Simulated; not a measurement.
**Run on GdBi (Fm-3m) — parallel moments**

Method: DFT, PBE, all-electron LAPW, scalar-relativistic.

Command: `dft run input.yaml --threads 2 --pin off --max-ram 6144MiB --backend cpu --events-out ev --progress --plain --runs-dir out`

```yaml
crystal:
  lattice:
    - [0.0, 3.1941487437, 3.1941487437]
    - [-3.1941487437, 3.1941487437, 0.0]
    - [-3.1941487437, -3.1941487437, 6.3882974874]
  atoms:
    - { symbol: Gd, position: [0.0, 0.0, 0.0], spin: 7.0 }
    - { symbol: Gd, position: [0.0, 0.5, 0.5], spin: 7.0 }
    - { symbol: Bi, position: [0.5, 0.25, 0.75] }
    - { symbol: Bi, position: [0.5, 0.75, 0.25] }
magnetization:
  spin_polarized: true
kpoints:
  mp_grid: { grid: [8, 8, 8] }
scf:
  occupations: { method: fermi_dirac, width: 0.08 }
hamiltonian:
  xc: pbe
  pseudopotentials: { kind: all_electron, lapw: { basis_error: 0.0005 } }
output:
  forces: true
  stress: true
  eigenvalues: true
  populations: true
```

The program prints:

```
Gd: projections on atomic orbitals take those of the free atom 1s2 2s2 2p6 3s2 3p6 3d10 4s2 4p6 4d10 4f7 5s2 5p6 5d1 6s2, of charge +0.00 (hamiltonian.pseudopotentials.projection_atoms)
Bi: projections on atomic orbitals take those of the free atom 1s2 2s2 2p6 3s2 3p6 3d10 4s2 4p6 4d10 4f14 5s2 5p6 5d10 6s2 6p3, of charge +0.00 (hamiltonian.pseudopotentials.projection_atoms)
LAPW: plane waves up to 7.525 Å⁻¹, error target 5.0e-4 eV per atom; small_component_spin mean_spin; Gd in spheres of 1.620 Å, 34 of its electrons in bands, Dirac shells []; Bi in spheres of 1.574 Å, 37 of its electrons in bands, Dirac shells [] (how accurate: hamiltonian.pseudopotentials.lapw.basis_error, Limitations)
Engine: dft
Pseudopotentials: kind: all_electron
Pseudopotential: Gd, LAPW, valence charge 34, lapw/all_electron/scalar/gaussian/Gd, Koelling and Harmon's equation, gaussian nucleus
Pseudopotential: Bi, LAPW, valence charge 37, lapw/all_electron/scalar/gaussian/Bi, Koelling and Harmon's equation, gaussian nucleus
Functional definition: PBE
  parameter kappa = 0.804
  parameter beta = 0.06672455060314922
  exchange = pbe_x(kappa = kappa, mu = beta*pi^2/3)
  correlation = pbe_c(beta = beta)
Crystal: 4 atoms, lattice volume = 130.354 Å³
Basis set: ecut = 215.7605620604741 eV, 923 PW (Γ), exchange–correlation at level 2
Bands: 94, of which v1, the nominal top of the filled ones, is band 71 counted from 1 (70 counted from 0)
Symmetry: 24 space group operations
Space group: Fm-3m (ITA 225), of the structure as read, at distance tolerance 5.1e-5 Å
Magnetic group: BNS 225.116 (UNI 1618), of the structure as read, at distance tolerance 5.1e-5 Å
k-points: 65 of 512
Non-local potential: Gd, projectors of the file, none
Non-local potential: Bi, projectors of the file, none
Initial density: superposition of atomic densities (chi_scale 0.1, normalization cell, long waves kept (reshape's long-wave potential 0.00 eV rms))
Starting moments: Σ|m| = 14 μB on 2 of 4 sites
Initial wavefunctions: plane waves of lowest kinetic energy (no species holds an atomic orbital)
Functional: x = pbe(κ = 0.804, μ = 0.2195149727645171), c = pbe(β = 0.06672455060314922)
iter 1 solved again at ethr=5.04e-4 eV; its pass at ethr=1.00e-1 eV (dr2=7.15e-1 eV) is discarded
SCF iter   1: F=—  HF=-1784801.890378 eV  |F-HF|=—  |Δ(HF+E_count)|=         —  Δρ=9.22e-3 (↑6.87e-3 ↓9.22e-3)  dr2=7.15e-1  dr2_m=2.64e-3  M=14.017 μB ∫|m|=14.284 μB  β_m=0.30  ethr=5.04e-4  ⟨swp⟩=2.1  Hψ=72945  notcnv=0
[...]
the basis was enlarged: its passes take 1.9 MiB over the memory plan, 2 of 2 planned eigensolver slots
[...]
SCF iter  10: F=—  HF=-1784802.257640 eV  |F-HF|=—  |Δ(HF+E_count)|=   1.25e-6  Δρ=7.91e-6 (↑7.91e-6 ↓7.49e-6)  dr2=4.78e-7  dr2_m=4.18e-9  M=13.910 μB ∫|m|=14.158 μB  β_m=0.97  ethr=6.11e-9  ⟨swp⟩=3.0  Hψ=36697  notcnv=0
SCF iter  11: F=—  HF=-1784802.257641 eV  |F-HF|=—  |Δ(HF+E_count)|=   1.12e-6  Δρ=2.17e-6 (↑1.92e-6 ↓2.17e-6)  dr2=2.86e-8  dr2_m=4.09e-10  M=13.910 μB ∫|m|=14.158 μB  β_m=0.96  ethr=3.37e-10  ⟨swp⟩=2.0  Hψ=36254  notcnv=0
SCF iter  12: F=-1784802.257641 eV  HF=-1784802.257641 eV  |F-HF|=2.42e-8  |Δ(HF+E_count)|=   3.03e-9  Δρ=1.05e-6 (↑5.64e-7 ↓1.05e-6)  dr2=4.51e-9  dr2_m=3.32e-10  M=13.910 μB ∫|m|=14.159 μB  ethr=2.02e-11  ⟨swp⟩=3.0  Hψ=36811  notcnv=0
SCF 1 converged in 12 iterations: F = -1784802.257641 eV  dr2 = 4.51e-9
SCF converged after 12 iterations
Magnetization: 13.9104 μB (77.9552 up, 64.0448 down)
[...]
E sigma→0 (E₀):  -1784802.241503 eV
Entropy (-TS):   -0.032275 eV (-8.069 meV/atom)
Fermi energy:    14.348890 eV
--- Per-component energies (eV) ---
  E_band       = -10818.914103
  E_kinetic    = 2022815.182309
  E_xc         = -35224.372953
  E_electrostatic = -3772393.034722  (all electrons and nuclei)
  E_smearing   = -0.032275  (= −TS)
  E_closure    = 0.000000  (closes the sum)
  E_atoms      = -1784762.571431  (free atoms, spherical and without spin; not in F)
  Σ components = -1784802.257641   (vs F -1784802.257641, Δ=0.00e0)
  Basis errors (estimates in eV, not in F): energy 1.8e-4 per atom: plane waves 1.5e-4 (8.2e-5 summed), levels above the bands 7.1e-48, relativity 1.3e-7, radial functions 2.4e-5, core shells 7.5e-8; eigenvalues (radial functions only) 1.8e-6; not estimated: angular momenta, meshes, grids; target (lapw.basis_error) 5.0e-4; muffin-tin radii Gd 1.620 Å, Bi 1.574 Å
--- Forces (eV/Å), atoms counted from 1 ---
  atom   1  Gd    -0.00000000    -0.00000000     0.00000000
  atom   2  Gd    -0.00000000    -0.00000000     0.00000000
  atom   3  Bi     0.00000000    -0.00000000     0.00000000
  atom   4  Bi     0.00000000    -0.00000000     0.00000000
  max |Σ_I F_I| component: 1.08e-27 eV/Å
--- Stress (GPa, compression-positive) ---
        0.513547      -0.011878       0.011878
       -0.011878       0.513547       0.011878
        0.011878       0.011878       0.513547
  P = ⅓ Tr σ = 0.5135 GPa (5.135 kbar)
--- Band table (eV; the first three rows and the last of 130) ---
  k-point 0 ↑: bands = ["-257.5668", "-257.5668", "-257.5667", "-257.5667", "-257.5667", "-257.5667", "-137.8431", "-137.8431", "-132.9602", "-132.9602", "-132.9602", "-132.9602", "-132.9602", "-132.9602", "-132.9588", "-132.9588", "-132.9588", "-132.9588", "-132.9586", "-132.9586", "-132.9569", "-132.9569", "-129.1354", "-129.1354", "-129.1354", "-129.1354", "-129.1354", "-129.1354", "-129.0827", …
  k-point 1 ↑: bands = ["-257.5668", "-257.5668", "-257.5667", "-257.5667", "-257.5667", "-257.5667", "-137.8431", "-137.8431", "-132.9602", "-132.9602", "-132.9602", "-132.9602", "-132.9602", "-132.9602", "-132.9588", "-132.9588", "-132.9588", "-132.9588", "-132.9586", "-132.9586", "-132.9569", "-132.9569", "-129.1354", "-129.1354", "-129.1354", "-129.1354", "-129.1354", "-129.1354", "-129.0827", …
  k-point 2 ↑: bands = ["-257.5668", "-257.5668", "-257.5667", "-257.5667", "-257.5667", "-257.5667", "-137.8431", "-137.8431", "-132.9602", "-132.9602", "-132.9602", "-132.9602", "-132.9602", "-132.9602", "-132.9588", "-132.9588", "-132.9588", "-132.9588", "-132.9586", "-132.9586", "-132.9569", "-132.9569", "-129.1354", "-129.1354", "-129.1354", "-129.1354", "-129.1354", "-129.1354", "-129.0827", …
  k-point 64 ↓: bands = ["-251.6603", "-251.6603", "-251.6602", "-251.6602", "-251.6602", "-251.6602", "-137.8460", "-137.8460", "-132.9621", "-132.9621", "-132.9621", "-132.9621", "-132.9621", "-132.9621", "-132.9606", "-132.9606", "-132.9606", "-132.9606", "-132.9604", "-132.9604", "-132.9586", "-132.9586", "-123.2649", "-123.2649", "-123.2649", "-123.2649", "-123.2649", "-123.2649", "-123.2623" …
--- Löwdin populations: 4 sites ---
  site symbol       q [e]    m [muB]
     0     Gd     63.5465     7.0528
     1     Gd     63.5465     7.0528
     2     Bi     83.4167    -0.0988
     3     Bi     83.4167    -0.0988
  spilling = 0.000250 (of n_electrons = 294.000000)
```

populations.tsv:

```
# site	symbol	l	j	q_up	q_dn
# orbitals = lowdin
# n_electrons = 294.000000
# spilling = 0.000250
# projection_atom_Gd: 1s2 2s2 2p6 3s2 3p6 3d10 4s2 4p6 4d10 4f7 5s2 5p6 5d1 6s2
# projection_atom_Bi: 1s2 2s2 2p6 3s2 3p6 3d10 4s2 4p6 4d10 4f14 5s2 5p6 5d10 6s2 6p3
0	Gd	0_1S	-	1.000000	1.000000
0	Gd	0_2S	-	0.999995	0.999995
0	Gd	0_3S	-	0.999931	0.999931
0	Gd	0_4S	-	0.999241	0.999262
0	Gd	0_5S	-	0.985832	0.988802
0	Gd	0_6S	-	0.241557	0.227949
0	Gd	1_2P	-	3.000000	3.000000
0	Gd	1_3P	-	2.999999	2.999999
0	Gd	1_4P	-	2.999958	2.999962
0	Gd	1_5P	-	2.993449	2.989508
0	Gd	2_3D	-	4.999999	4.999998
0	Gd	2_4D	-	4.999976	4.999956
0	Gd	2_5D	-	1.084039	0.882088
0	Gd	3_4F	-	6.995688	0.159380
1	Gd	0_1S	-	1.000000	1.000000
1	Gd	0_2S	-	0.999995	0.999995
1	Gd	0_3S	-	0.999931	0.999931
1	Gd	0_4S	-	0.999241	0.999262
1	Gd	0_5S	-	0.985832	0.988802
1	Gd	0_6S	-	0.241557	0.227949
1	Gd	1_2P	-	3.000000	3.000000
1	Gd	1_3P	-	2.999999	2.999999
1	Gd	1_4P	-	2.999958	2.999962
1	Gd	1_5P	-	2.993449	2.989508
1	Gd	2_3D	-	4.999999	4.999998
1	Gd	2_4D	-	4.999976	4.999956
1	Gd	2_5D	-	1.084039	0.882088
1	Gd	3_4F	-	6.995688	0.159380
2	Bi	0_1S	-	1.000000	1.000000
2	Bi	0_2S	-	0.999994	0.999994
2	Bi	0_3S	-	0.999930	0.999929
2	Bi	0_4S	-	0.999355	0.999346
2	Bi	0_5S	-	0.992950	0.992852
2	Bi	0_6S	-	0.819066	0.823403
2	Bi	1_2P	-	3.000000	3.000000
2	Bi	1_3P	-	2.999999	2.999999
2	Bi	1_4P	-	2.999954	2.999952
2	Bi	1_5P	-	2.996668	2.996520
2	Bi	1_6P	-	1.859247	1.954686
[...]
```

Site moments (μB): Gd1 6.97, Gd2 6.97, Bi3 -0.06, Bi4 -0.06. Cell moment 13.91 μB.

The magnetic group in the log treats spin as a scalar label, without spin–orbit coupling.

Without U a semilocal functional puts the f levels too near the Fermi level, which can change moments and the order of magnetic states; site and cell moments are spin moments. Spin–orbit coupling is left out although heavy atoms are present. With open f shells a run can end in a state that isn't the lowest. The magnetic state is the one that this cell and start allow. It needn't be the compound's measured order, which may need a larger cell or be absent.

It took 3 min on 2 threads of Intel(R) Xeon(R) Platinum 8259CL CPU @ 2.50GHz (Skylake/Cascade Lake), with other jobs on the host, peak memory 1.9 GiB.
